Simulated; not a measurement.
Superlattices of relaxed bulk GaAs (F-43m, 23.71 Å³/atom, gap on the mesh 0.16 eV) and GaP in the same structure; m/n counts planes of the exchanged element, first for GaAs. Cell and atoms are relaxed, and the formation energy counts from both relaxed end members.

The calculation used DFT PBE, scalar-relativistic, plane waves, PAW.

Cutoff 420 eV; k points 8×8×6 on the computed 4-atom cell (Γ-centred); Gaussian smearing, width 0.10 eV; no spin polarisation.

Start (1/1 along [001]):

```xyz
4
Lattice="3.9779 0.0000 0.0000 0.0000 3.9779 0.0000 0.0000 0.0000 5.6256" Properties=species:S:1:pos:R:3 pbc="T T T"
Ga    0.0000    0.0000    0.0000
Ga    1.9889    1.9889    2.8128
As    0.0000    1.9889    1.4064
P     1.9889    0.0000    4.2192
```

Task: Give the relaxed structure and its energy.

Result: The free energy falls by 9 meV/atom.

* formation energy (meV/atom): 9.1
* volume (Å³/atom): 22.24
* gap on the mesh (eV): 0.80

Relaxed structure:
```
CELL_PARAMETERS angstrom
3.97681 0.00000 0.00000
0.00000 3.97681 0.00000
0.00000 0.00000 5.62610
ATOMIC_POSITIONS crystal
Ga 0.00000 0.00000 0.99093
Ga 0.50000 0.50000 0.50907
As 0.00000 0.50000 0.25000
P 0.50000 0.00000 0.75000
```

Time: 16 s on 2 threads of Intel(R) Xeon(R) 6975P-C (Granite Rapids), with other jobs on the host, peak memory 0.5 GiB.